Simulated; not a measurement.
**HfPt: strain energy, fitted**

HfPt, Pm-3m, a = 3.335 Å. The structure is a COD entry; whether it is the stable form wasn't checked. The program: PBE, PAW, 420 eV, Γ-centred 12×12×12 mesh on 2 atoms, Gaussian smearing 0.10 eV; no spin polarisation. Series: equal strain along all axes, cell held, atoms fixed by symmetry; x is the strain in per cent. y is the free energy over the unstrained cell, V0 = 18.540 Å³/atom.

| x (%) | y (meV/atom) |
| --- | --- |
| -4.5 | 218.84 |
| -3.0 | 92.23 |
| -1.5 | 21.88 |
| 0.0 | 0.00 |
| 1.5 | ? |
| 3.0 | 75.21 |
| 4.5 | 161.03 |

Problem. Fit y = c2 x² + c3 x³ to the other rows, turn c2 into a modulus, and predict the missing energy.

Solution. Least squares on the rows shown. y = 9.3662 x² − 0.31699 x³. In eV per unit strain² c2 is 93.66; the stiffness is B for this strain (E = 9/2 B V0 ε², shape held): 2 × 93.66 × 160.2 / (9 × 18.540) = 180 GPa. At x = 1.5 the fit asked for gives 20.00 meV/atom. The run gave 19.77 meV/atom, so the fit is 0.23 meV/atom too high, within the rms miss on the fitted rows (0.42 meV/atom).

Spin–orbit coupling is left out, which can shift energies with elements as heavy as these.

Time and hardware: 7 of the runs behind this (PBE single point; inputs of 2 atoms) took 4.8 to 5.8 s of wall time each (median 5.4 s), on one thread (processor not recorded). The program was a development build.
